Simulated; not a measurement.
TiRh: the effect of functional

The system is TiRh.

```
Rh Ti
1.0
     3.09429    0.00000    0.00000
     0.00000    3.09429    0.00000
     0.00000    0.00000    3.09429
Rh Ti
1 1
Direct
  0.00000 0.00000 0.00000
  0.50000 0.50000 0.50000
```

The cell comes from a database or a generator and needn't be the stable form of this composition.

The cell isn't the ideal one: volume scaled by 0.98.

Alike in all runs:

- Program: an electronic-structure code
- Task: single point
- Potentials or basis: built-in PAW
- k mesh: 9 × 9 × 9
- Occupations: fermi-dirac, width 0.05 eV
- Spin: no spin polarisation

| functional | cutoff | pressure (GPa) |
| --- | --- | --- |
| LDA | 420 eV (not typed: the program's choice for these potentials) | -9.7 |
| PBEsol | 420 eV (not typed: the program's choice for these potentials) | ? |
| r2SCAN | 500 eV (not typed: the program's choice for these potentials) | -0.6 |

What does the run with functional PBEsol give?

Pressure -4.4 GPa.

Caveats: the PAW data sets come from PBE, with cores solved anew for the run's functional, which leaves a small shift of forces and pressure.

Wall-clock times with 2 atoms in the input: LDA single point, 2 s; PBEsol single point, 2.1 s; r2SCAN single point, 4.7 s. They ran on 2 threads of Intel Xeon at 2.5 GHz (Skylake/Cascade Lake). Each time covers all that its run computed. The hosts were shared, and the program was a development build.
